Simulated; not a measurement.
Structure search for La2S3

Theory: DFT PBE, scalar-relativistic, plane waves, PAW. Settings: cutoff 420 eV, Γ-centred meshes spaced at most about 0.3 Å⁻¹, and about 0.25 Å⁻¹ or finer for metals (2π included), Gaussian smearing. No spin polarisation.

The zero of energy is the elements' standard structures at the same level; no fitted shifts are applied.

All energies are static (0 K, no zero-point motion). Larger cells and other orderings weren't all tried, so the list isn't exhaustive. Weakly bound directions are ill-defined at this level, which has no dispersion term (R-3m), and this can change margins and order among such cells. Kohn–Sham gaps at this level usually fall short of measured ones. The zero gap of P6/mmm at 45.8 Å³/atom may come from the functional, which often closes small gaps. The reference form of S is held partly by dispersion forces, which this level lacks.

Invented guesses and database cells were relaxed alike, and ends that match in structure were merged. ΔE counts from the first row. Coordination counts S atoms around La (those within 1.25 times the shortest such distance or 1.15 times the sum of covalent radii; a plus sign parts nearer from farther groups; a slash parts the counts of unlike sites). The ends were matched against large subsets of the Crystallography Open Database and the Materials Project, so a missing match doesn't prove that a structure is unreported.

```
#              reached from                    type and space group  atoms  Å³/atom  coordination  ΔE (meV/atom)  gap on mesh (eV)                    in databases                               checks
1  a Materials Project cell                           Pnma (No. 62)     20     25.2        La 7/8              0              1.03  Materials Project, matches COD                                    -
2       Mg2Sb3 type (P-3m1)  La2O3 (A sesquioxide), P-3m1 (No. 164)      5     26.9        La 4+3             48              2.25                        no match  no imaginary mode on a 2×2×1 q mesh
3    Sn3Pt2 type (P6_3/mmc)                      P6_3/mmc (No. 194)     10     27.7        La 4+3            120              2.15                        no match                                    -
4               random cell                        P6/mmm (No. 191)      5     37.4          La 6            125              0.54                        no match                                    -
5               random cell                           Fmmm (No. 69)      5     54.2          La 3            855              1.48                        no match                                    -
6        Br2Cl3 type (R-3m)                          R-3m (No. 166)      5     51.9          La 3            866              2.08                        no match                                    -
7               random cell                        P6/mmm (No. 191)      5     45.8          La 2           2141              0.00                        no match                                    -
```

The lowest: Space group Pnma (No. 62), orthorhombic, a = 7.623 Å, b = 4.163 Å, c = 15.896 Å. La on its first site has 8 S at 2.88–3.17 Å; La on its second site is surrounded by 7 S at 2.89–3.08 Å; around S on its first site lie 5 La at 2.92–3.02 Å and 1 S at 3.20 Å; S on its second site is surrounded by 5 La at 2.88–3.06 Å and 1 S at 3.20 Å; S on its third site is surrounded by 2 La at 2.89 Å and 3 La at 3.08–3.17 Å. Its energy over the elements is −2.207 eV/atom. It is a structure that the Crystallography Open Database (COD) lists.

```
La S
1.0
     7.62293    0.00000    0.00000
     0.00000    4.16251    0.00000
     0.00000    0.00000   15.89575
La S
8 12
Cartesian
  1.1167 1.0406 12.6372
  6.5062 3.1219 3.2586
  4.9282 1.0406 11.2064
  2.6948 3.1219 4.6893
  5.8244 1.0406 7.2492
  1.7985 3.1219 8.6465
  2.0130 1.0406 0.6987
  5.6100 3.1219 15.1971
  2.8299 1.0406 6.8766
  4.7930 3.1219 9.0192
  6.6414 1.0406 1.0713
  0.9816 3.1219 14.8245
  1.1079 1.0406 3.4902
  6.5150 3.1219 12.4056
  4.9194 1.0406 4.4577
  2.7035 3.1219 11.4380
  3.7208 3.1219 1.7393
  3.9021 1.0406 14.1564
  7.5323 3.1219 6.2085
  0.0907 1.0406 9.6872
```

The second: Space group P-3m1 (No. 164), trigonal, a = 4.652 Å, c = 7.176 Å. La is surrounded by 4 S at 2.80–2.92 Å and 3 S at 3.19 Å; S on a site of symmetry 3m is surrounded by 4 La at 2.80–2.92 Å, 3 S at 3.42 Å and 3 S at 3.69 Å; S on a site of symmetry -3m is surrounded by 6 La at 3.19 Å and 6 S at 3.69 Å. Counting S atoms around La, the first has La 7/8 and the second has La 4+3. Shaken at random and relaxed again, row 2 came back. Cells without such a test can be saddle points.

```cif
data_structure
_symmetry_space_group_name_H-M 'P-3m1'
_symmetry_Int_Tables_number 164
_cell_length_a 4.6516
_cell_length_b 4.6516
_cell_length_c 7.1764
_cell_angle_alpha 90.000
_cell_angle_beta 90.000
_cell_angle_gamma 120.000
_cell_volume 134.48
loop_
_atom_site_label
_atom_site_type_symbol
_atom_site_symmetry_multiplicity
_atom_site_Wyckoff_symbol
_atom_site_fract_x
_atom_site_fract_y
_atom_site_fract_z
_atom_site_occupancy
La1 La 2 d 0.33333 0.66667 0.24038 1
S1 S 2 d 0.33333 0.66667 0.64720 1
S2 S 1 a 0.00000 0.00000 0.00000 1
```

Some candidate types were left out of the draw beforehand, so a known form may be missing.
